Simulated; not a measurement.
# Ni3Pt: properties at the relaxed cell, part 2 of 2

Aim: for Ni3Pt, compute bands, density of states and charges, compare with the cell as listed and fit an equation of state.

DFT PBE, scalar-relativistic, plane waves, PAW.

## Step 5: The cell scaled to 1.03 of its volume

Contents of input.yaml:

```yaml
crystal:
  lattice:
    - [3.6920733909, 0.0, 0.0]
    - [0.0, 3.6920733909, 0.0]
    - [0.0, 0.0, 3.6920733909]
  atoms:
    - { symbol: Ni, position: [0.5, 0.0, 0.5], spin: 0.83 }
    - { symbol: Ni, position: [0.0, 0.5, 0.5], spin: 0.83 }
    - { symbol: Ni, position: [0.5, 0.5, 0.0], spin: 0.83 }
    - { symbol: Pt, position: [0.0, 0.0, 0.0], spin: 0.4 }
basis:
  ecutwfc: 420
kpoints:
  mp_grid: { grid: [12, 12, 12] }
hamiltonian:
  xc: pbe
scf:
  occupations: { method: gaussian, width: 0.1 }
output:
  forces: true
  stress: true
  eigenvalues: true
  populations: true
magnetization:
  spin_polarized: true
```

Run with:

```console
$ dft run input.yaml --threads 1 --pin off --max-ram 2560MiB --backend cpu --events-out ev --progress --plain --runs-dir out
```

The program printed, shortened:

```text
Warning: RAYON_NUM_THREADS=1 ignored (pool sized by the plan → 1); use --threads N
[...]
Pseudopotentials: kind: paw
Pseudopotential: Ni, paw, valence charge 18, recommended cutoff 420 eV (normal), Ni.paw
Pseudopotential: Pt, paw, valence charge 18, recommended cutoff 420 eV (normal), Pt.paw
Functional definition: PBE
[...]
Crystal: 4 atoms, lattice volume = 50.328 Å³
Basis set: ecut = 420 eV, 1021 PW (Γ), exchange–correlation on 50×50×50 points (8 copies of the dense FFT grid, shifted against one another)
Bands: 45, of which v1, the nominal top of the filled ones, is band 36 counted from 1 (35 counted from 0)
Symmetry: 48 space group operations
Space group: Pm-3m (ITA 221), of the structure as read, at distance tolerance 3.7e-5 Å
Magnetic group: BNS 221.92 (UNI 1594), of the structure as read, at distance tolerance 3.7e-5 Å
k-points: 84 of 1728
[...]
Starting moments: Σ|m| = 2.89 μB on 4 of 4 sites
[...]
Free energy (F): -30042.446161 eV
[...]
E sigma→0 (E₀):  -30042.428907 eV
Entropy (-TS):   -0.034507 eV (-8.627 meV/atom)
Fermi energy:    18.552787 eV
[...]
--- Forces (eV/Å), atoms counted from 1 ---
  atom   1  Ni     0.00000000    -0.00000000     0.00000000
  atom   2  Ni     0.00000000     0.00000000     0.00000000
  atom   3  Ni     0.00000000    -0.00000000     0.00000000
  atom   4  Pt    -0.00000000     0.00000000    -0.00000000
[...]
--- Stress (GPa, compression-positive) ---
       -5.635990      -0.000000       0.000000
        0.000000      -5.635990       0.000000
        0.000000       0.000000      -5.635990
  P = ⅓ Tr σ = -5.6360 GPa (-56.360 kbar)
--- Band table (eV; the first three rows and the last of 168) ---
[...]
--- Löwdin populations: 4 sites ---
  site symbol       q [e]    m [muB]
     0     Ni     17.6954     0.7605
     1     Ni     17.6954     0.7605
     2     Ni     17.6954     0.7605
     3     Pt     18.1120     0.4057
  spilling = 0.011137 (of n_electrons = 72.000000)
```

It took 64 s on 1 thread of Arm Neoverse N1, shared host; peak memory 0.58 GiB.

By site:

| atom | moment in the atom's sphere (μB) | Löwdin electrons |
| --- | --- | --- |
| Ni1 | 0.78 | 17.70 |
| Ni2 | 0.78 | 17.70 |
| Ni3 | 0.78 | 17.70 |
| Pt4 | 0.36 | 18.11 |

The Löwdin counts miss 0.80 of the 72 electrons, which the atomic orbitals do not span, so they are no charges.

## Step 6: Point at V/V0 = 0.94

Edit input.yaml of step 5 so:

```diff
@@ -2,5 +2,5 @@
   lattice:
-    - [3.6920733909, 0.0, 0.0]
-    - [0.0, 3.6920733909, 0.0]
-    - [0.0, 0.0, 3.6920733909]
+    - [3.5812436421, 0.0, 0.0]
+    - [0.0, 3.5812436421, 0.0]
+    - [0.0, 0.0, 3.5812436421]
   atoms:
```

Run with:

```console
$ dft run input.yaml --threads 1 --pin off --max-ram 2560MiB --backend cpu --events-out ev --progress --plain --runs-dir out
```

The program printed, shortened:

```text
[...]
SCF converged after 12 iterations
Magnetization: 2.2538 μB (37.1269 up, 34.8731 down)
Absolute magnetization: 2.5031 μB (∫|ρ↑−ρ↓|, with the PAW one-centre terms)
Spin contamination: 0.0222 ħ² per cell (⟨S²⟩ above its minimum at these occupations)
Per-site moments (μB) at R_I (Å): [(0.6755626736233171, 1.0445826865691743), (0.6755626736233172, 1.0445826865691743), (0.6755626736233178, 1.0445826865691743), (0.3292882928149686, 1.0445826865691743)]
Free energy (F): -30042.345152 eV
[...]
E sigma→0 (E₀):  -30042.328008 eV
Entropy (-TS):   -0.034287 eV (-8.572 meV/atom)
Fermi energy:    20.828174 eV
[...]
--- Forces (eV/Å), atoms counted from 1 ---
  atom   1  Ni     0.00000000    -0.00000000     0.00000000
  atom   2  Ni     0.00000000     0.00000000     0.00000000
  atom   3  Ni     0.00000000    -0.00000000     0.00000000
  atom   4  Pt    -0.00000000     0.00000000     0.00000000
[...]
--- Stress (GPa, compression-positive) ---
       14.717387      -0.000000       0.000000
       -0.000000      14.717387       0.000000
        0.000000       0.000000      14.717387
  P = ⅓ Tr σ = 14.7174 GPa (147.174 kbar)
--- Band table (eV; the first three rows and the last of 168) ---
[...]
--- Löwdin populations: 4 sites ---
  site symbol       q [e]    m [muB]
     0     Ni     17.7068     0.6554
     1     Ni     17.7068     0.6554
     2     Ni     17.7068     0.6554
     3     Pt     18.0692     0.3747
  spilling = 0.011254 (of n_electrons = 72.000000)
```

It took 50 s on 1 thread of Arm Neoverse N1, shared host; peak memory 0.57 GiB.

## Step 7: The cell scaled to 1.06 of its volume

Edit input.yaml of step 6 so:

```diff
@@ -2,5 +2,5 @@
   lattice:
-    - [3.5812436421, 0.0, 0.0]
-    - [0.0, 3.5812436421, 0.0]
-    - [0.0, 0.0, 3.5812436421]
+    - [3.7275762745, 0.0, 0.0]
+    - [0.0, 3.7275762745, 0.0]
+    - [0.0, 0.0, 3.7275762745]
   atoms:
```

Run with:

```console
$ dft run input.yaml --threads 1 --pin off --max-ram 2560MiB --backend cpu --events-out ev --progress --plain --runs-dir out
```

The program printed, shortened:

```text
[...]
SCF converged after 11 iterations
Magnetization: 2.6250 μB (37.3125 up, 34.6875 down)
Absolute magnetization: 2.9385 μB (∫|ρ↑−ρ↓|, with the PAW one-centre terms)
Spin contamination: 0.0354 ħ² per cell (⟨S²⟩ above its minimum at these occupations)
Per-site moments (μB) at R_I (Å): [(0.7967909173218758, 1.087265215199228), (0.7967909173218756, 1.087265215199228), (0.7967909173218758, 1.087265215199228), (0.3639261591415915, 1.087265215199228)]
Free energy (F): -30042.372209 eV
[...]
E sigma→0 (E₀):  -30042.354752 eV
Entropy (-TS):   -0.034914 eV (-8.728 meV/atom)
Fermi energy:    17.881167 eV
[...]
--- Forces (eV/Å), atoms counted from 1 ---
  atom   1  Ni    -0.00000000    -0.00000000    -0.00000000
  atom   2  Ni     0.00000000    -0.00000000     0.00000000
  atom   3  Ni    -0.00000000    -0.00000000     0.00000000
  atom   4  Pt    -0.00000000     0.00000000    -0.00000000
[...]
--- Stress (GPa, compression-positive) ---
      -10.387753      -0.000000       0.000000
       -0.000000     -10.387753       0.000000
        0.000000       0.000000     -10.387753
  P = ⅓ Tr σ = -10.3878 GPa (-103.878 kbar)
--- Band table (eV; the first three rows and the last of 168) ---
[...]
--- Löwdin populations: 4 sites ---
  site symbol       q [e]    m [muB]
     0     Ni     17.6930     0.7771
     1     Ni     17.6930     0.7771
     2     Ni     17.6930     0.7771
     3     Pt     18.1234     0.4037
  spilling = 0.011078 (of n_electrons = 72.000000)
```

Wall time 63 s (1 thread of Arm Neoverse N1, shared host); peak memory 0.59 GiB.

## Step 8: Point at V/V0 = 0.91

Edit input.yaml of step 7 so:

```diff
@@ -2,5 +2,5 @@
   lattice:
-    - [3.7275762745, 0.0, 0.0]
-    - [0.0, 3.7275762745, 0.0]
-    - [0.0, 0.0, 3.7275762745]
+    - [3.5427326612, 0.0, 0.0]
+    - [0.0, 3.5427326612, 0.0]
+    - [0.0, 0.0, 3.5427326612]
   atoms:
@@ -23,2 +23,6 @@
   populations: true
+  write_density: true
+  write_potential: true
+  elf: true
+  volumetric_format: npy
 magnetization:
```

Run with:

```console
$ dft run input.yaml --threads 1 --pin off --max-ram 2560MiB --backend cpu --events-out ev --progress --plain --runs-dir out
```

The program printed, shortened:

```text
[...]
SCF converged after 12 iterations
Magnetization: 2.0801 μB (37.0401 up, 34.9599 down)
Absolute magnetization: 2.3054 μB (∫|ρ↑−ρ↓|, with the PAW one-centre terms)
Spin contamination: 0.0182 ħ² per cell (⟨S²⟩ above its minimum at these occupations)
Per-site moments (μB) at R_I (Å): [(0.6223879482108888, 1.0333497440745532), (0.6223879482108886, 1.0333497440745532), (0.6223879482108888, 1.0333497440745532), (0.30499684358766616, 1.0333497440745532)]
Free energy (F): -30042.168362 eV
[...]
E sigma→0 (E₀):  -30042.152049 eV
Entropy (-TS):   -0.032627 eV (-8.157 meV/atom)
Fermi energy:    21.687167 eV
[...]
--- Forces (eV/Å), atoms counted from 1 ---
  atom   1  Ni     0.00000000    -0.00000000    -0.00000000
  atom   2  Ni     0.00000000     0.00000000    -0.00000000
  atom   3  Ni     0.00000000     0.00000000     0.00000000
  atom   4  Pt    -0.00000000     0.00000000    -0.00000000
[...]
--- Stress (GPa, compression-positive) ---
       24.224839      -0.000000       0.000000
       -0.000000      24.224839       0.000000
        0.000000       0.000000      24.224839
  P = ⅓ Tr σ = 24.2248 GPa (242.248 kbar)
--- Band table (eV; the first three rows and the last of 168) ---
[...]
--- Löwdin populations: 4 sites ---
  site symbol       q [e]    m [muB]
     0     Ni     17.7126     0.6031
     1     Ni     17.7126     0.6031
     2     Ni     17.7126     0.6031
     3     Pt     18.0508     0.3497
  spilling = 0.011270 (of n_electrons = 72.000000)
```

Wall time 53 s (1 thread of Arm Neoverse N1, shared host); peak memory 0.56 GiB.

By site:

| atom | moment in the atom's sphere (μB) | Löwdin electrons |
| --- | --- | --- |
| Ni1 | 0.62 | 17.71 |
| Ni2 | 0.62 | 17.71 |
| Ni3 | 0.62 | 17.71 |
| Pt4 | 0.30 | 18.05 |

The Löwdin counts miss 0.81 of the 72 electrons, which the atomic orbitals do not span, so they are no charges.

Density in a lattice plane of the grid's cell (edges 3.54 and 3.54 Å, at 0.000 of the third edge), which holds Ni and Pt.

Ten even steps from ' ' (0.20 e/Å³) to '@' (60.59 e/Å³):
```
........                                  ......
......                                      ....
..                                              
                                                
                                                
                                                
                      ......                    
                    ..::--::..                  
                  ..--++##++--..                
                  ::==##@@##==::                
                  ..--++##++--..                
                    ..::--::..                  
                      ......                    
                                                
                                                
                                                
..                                              
......                                      ....
........                                  ......
........                                  ......
```
Columns run along the first of these edges and rows up along the second, over one cell in 24 and 20 even steps from the bottom left corner. Atoms in the plane (fractional): Ni at (0.50, 0.50), Pt at (0.00, 0.00).

ELF in the same plane.

Values, 12 rows by 12 columns:
```
0.68 0.67 0.58 0.38 0.27 0.24 0.21 0.24 0.27 0.38 0.58 0.67
0.64 0.58 0.43 0.32 0.29 0.22 0.18 0.22 0.29 0.32 0.43 0.58
0.43 0.38 0.32 0.29 0.21 0.18 0.20 0.18 0.21 0.29 0.32 0.38
0.27 0.27 0.29 0.21 0.18 0.26 0.33 0.26 0.18 0.21 0.29 0.27
0.23 0.24 0.22 0.18 0.26 0.42 0.55 0.42 0.26 0.18 0.22 0.24
0.20 0.21 0.18 0.20 0.33 0.55 0.73 0.55 0.33 0.20 0.18 0.21
0.23 0.24 0.22 0.18 0.26 0.42 0.55 0.42 0.26 0.18 0.22 0.24
0.27 0.27 0.29 0.21 0.18 0.26 0.33 0.26 0.18 0.21 0.29 0.27
0.43 0.38 0.32 0.29 0.21 0.18 0.20 0.18 0.21 0.29 0.32 0.38
0.64 0.58 0.43 0.32 0.29 0.22 0.18 0.22 0.29 0.32 0.43 0.58
0.68 0.67 0.58 0.38 0.27 0.24 0.21 0.24 0.27 0.38 0.58 0.67
0.67 0.68 0.64 0.43 0.27 0.23 0.20 0.23 0.27 0.43 0.64 0.68
```
Columns run along the first of these edges and rows up along the second, over one cell in 12 and 12 even steps from the bottom left corner. Atoms in the plane (fractional): Ni at (0.50, 0.50), Pt at (0.00, 0.00).

Both are smooth fields of the valence electrons: close to the nuclei they are not physical.

Spin density (up less down) in a lattice plane of the grid's cell (edges 3.54 and 3.54 Å, at 0.000 of the third edge), which holds Ni and Pt.

Ten even steps from ' ' (0.00 e/Å³) to '@' (2.67 e/Å³):
```
                                                
                                                
                                                
                                                
                                                
                                                
                                                
                    ..::::::..                  
                  ..--++##++--..                
                  ..==##@@##==..                
                  ..--++##++--..                
                    ..::::::..                  
                                                
                                                
                                                
                                                
                                                
                                                
                                                
                                                
```
Columns run along the first of these edges and rows up along the second, over one cell in 24 and 20 even steps from the bottom left corner. Atoms in the plane (fractional): Ni at (0.50, 0.50), Pt at (0.00, 0.00).

## Step 9: Volume × 1.10

Edit input.yaml of step 8 so:

```diff
@@ -2,5 +2,5 @@
   lattice:
-    - [3.5427326612, 0.0, 0.0]
-    - [0.0, 3.5427326612, 0.0]
-    - [0.0, 0.0, 3.5427326612]
+    - [3.773886305, 0.0, 0.0]
+    - [0.0, 3.773886305, 0.0]
+    - [0.0, 0.0, 3.773886305]
   atoms:
@@ -23,6 +23,2 @@
   populations: true
-  write_density: true
-  write_potential: true
-  elf: true
-  volumetric_format: npy
 magnetization:
```

Run with:

```console
$ dft run input.yaml --threads 1 --pin off --max-ram 2560MiB --backend cpu --events-out ev --progress --plain --runs-dir out
```

The program printed, shortened:

```text
[...]
SCF converged after 12 iterations
Magnetization: 2.6675 μB (37.3337 up, 34.6663 down)
Absolute magnetization: 2.9992 μB (∫|ρ↑−ρ↓|, with the PAW one-centre terms)
Spin contamination: 0.0393 ħ² per cell (⟨S²⟩ above its minimum at these occupations)
Per-site moments (μB) at R_I (Å): [(0.8141407853527838, 1.1007729965481743), (0.814140785352785, 1.1007729965481743), (0.8141407853527833, 1.1007729965481743), (0.3616004787691236, 1.1007729965481743)]
Free energy (F): -30042.212961 eV
[...]
E sigma→0 (E₀):  -30042.194965 eV
Entropy (-TS):   -0.035992 eV (-8.998 meV/atom)
Fermi energy:    17.043572 eV
[...]
--- Forces (eV/Å), atoms counted from 1 ---
  atom   1  Ni     0.00000000    -0.00000000     0.00000000
  atom   2  Ni     0.00000000    -0.00000000    -0.00000000
  atom   3  Ni     0.00000000    -0.00000000     0.00000000
  atom   4  Pt    -0.00000000     0.00000000    -0.00000000
[...]
--- Stress (GPa, compression-positive) ---
      -15.507659       0.000000      -0.000000
        0.000000     -15.507659       0.000000
        0.000000       0.000000     -15.507659
  P = ⅓ Tr σ = -15.5077 GPa (-155.077 kbar)
--- Band table (eV; the first three rows and the last of 168) ---
[...]
--- Löwdin populations: 4 sites ---
  site symbol       q [e]    m [muB]
     0     Ni     17.6904     0.7948
     1     Ni     17.6904     0.7948
     2     Ni     17.6904     0.7948
     3     Pt     18.1377     0.3985
  spilling = 0.010987 (of n_electrons = 72.000000)
```

Run time: 67 s. Hardware: 1 thread of Arm Neoverse N1, shared host; peak memory 0.6 GiB.

## Step 10: The cell scaled to 0.88 of its volume

Edit input.yaml of step 9 so:

```diff
@@ -2,5 +2,5 @@
   lattice:
-    - [3.773886305, 0.0, 0.0]
-    - [0.0, 3.773886305, 0.0]
-    - [0.0, 0.0, 3.773886305]
+    - [3.5033657066, 0.0, 0.0]
+    - [0.0, 3.5033657066, 0.0]
+    - [0.0, 0.0, 3.5033657066]
   atoms:
```

Run with:

```console
$ dft run input.yaml --threads 1 --pin off --max-ram 2560MiB --backend cpu --events-out ev --progress --plain --runs-dir out
```

The program printed, shortened:

```text
Warning: RAYON_NUM_THREADS=1 ignored (pool sized by the plan → 1); use --threads N
[...]
Pseudopotentials: kind: paw
Pseudopotential: Ni, paw, valence charge 18, recommended cutoff 420 eV (normal), Ni.paw
Pseudopotential: Pt, paw, valence charge 18, recommended cutoff 420 eV (normal), Pt.paw
Functional definition: PBE
[...]
Crystal: 4 atoms, lattice volume = 42.999 Å³
Basis set: ecut = 420 eV, 847 PW (Γ), exchange–correlation on 48×48×48 points (8 copies of the dense FFT grid, shifted against one another)
Bands: 45, of which v1, the nominal top of the filled ones, is band 36 counted from 1 (35 counted from 0)
Symmetry: 48 space group operations
Space group: Pm-3m (ITA 221), of the structure as read, at distance tolerance 3.5e-5 Å
Magnetic group: BNS 221.92 (UNI 1594), of the structure as read, at distance tolerance 3.5e-5 Å
k-points: 84 of 1728
[...]
Starting moments: Σ|m| = 2.89 μB on 4 of 4 sites
[...]
Free energy (F): -30041.895822 eV
[...]
E sigma→0 (E₀):  -30041.880707 eV
Entropy (-TS):   -0.030230 eV (-7.557 meV/atom)
Fermi energy:    22.605368 eV
[...]
--- Forces (eV/Å), atoms counted from 1 ---
  atom   1  Ni    -0.00000000    -0.00000000     0.00000000
  atom   2  Ni     0.00000000     0.00000000     0.00000000
  atom   3  Ni    -0.00000000     0.00000000    -0.00000000
  atom   4  Pt    -0.00000000     0.00000000    -0.00000000
[...]
--- Stress (GPa, compression-positive) ---
       35.721412       0.000000       0.000000
        0.000000      35.721412       0.000000
        0.000000       0.000000      35.721412
  P = ⅓ Tr σ = 35.7214 GPa (357.214 kbar)
--- Band table (eV; the first three rows and the last of 168) ---
[...]
--- Löwdin populations: 4 sites ---
  site symbol       q [e]    m [muB]
     0     Ni     17.7185     0.5600
     1     Ni     17.7185     0.5600
     2     Ni     17.7185     0.5600
     3     Pt     18.0328     0.3303
  spilling = 0.011276 (of n_electrons = 72.000000)
```

Run time: 46 s. Hardware: 1 thread of Arm Neoverse N1, shared host; peak memory 0.56 GiB.

Site by site:

| atom | moment in the atom's sphere (μB) | Löwdin electrons |
| --- | --- | --- |
| Ni1 | 0.58 | 17.72 |
| Ni2 | 0.58 | 17.72 |
| Ni3 | 0.58 | 17.72 |
| Pt4 | 0.29 | 18.03 |

The Löwdin counts miss 0.81 of the 72 electrons, which the atomic orbitals do not span, so they are no charges.

## Step 11: Equation of state

| volume (Å³/atom) | energy above the lowest point (meV/atom) | pressure (GPa) | gap on the mesh (eV) | largest moment (μB) |
| --- | --- | --- | --- | --- |
| 10.750 | 143.6 | 35.72 | 0.00 | 0.58 |
| 11.116 | 75.8 | 24.22 | 0.00 | 0.62 |
| 11.483 | 31.8 | 14.72 | 0.00 | 0.68 |
| 11.849 | 7.6 | 6.76 | 0.00 | 0.72 |
| 12.216 | 0.0 | 0.03 | 0.00 | 0.76 |
| 12.582 | 6.6 | -5.64 | 0.00 | 0.78 |
| 12.949 | 25.1 | -10.39 | 0.00 | 0.80 |
| 13.437 | 65.1 | -15.51 | 0.00 | 0.81 |

## Step 12: Outcome

This closing draws on all 2 parts.

| quantity | value |
| --- | --- |
| gap | none (metal) |
| states at the Fermi level | 7.35 per eV per cell |
| Bader charges | Ni +0.20, Pt -0.61 e |
| listed cell | 5.4 meV/atom above the relaxed cell, 5.7 GPa, gap none (metal) |
| equilibrium volume of the fit | 12.22 Å³/atom |
| bulk modulus | 205 GPa |
| its pressure derivative | 4.7 |

In words: Bands cross the Fermi level: a metal at this level of theory. Of the projected weight within 0.25 eV of the Fermi level, the largest part is Ni 3d (82 %). Charge transfer between the atoms is moderate (Bader charges up to 0.6 e). Held at the listed cell, the crystal is under 5.7 GPa and lies 5.4 meV/atom higher. The fit puts the minimum at 12.22 Å³/atom with B = 205 GPa and B' = 4.7. Spin-orbit coupling is left out, which matters for the bands of Pt.
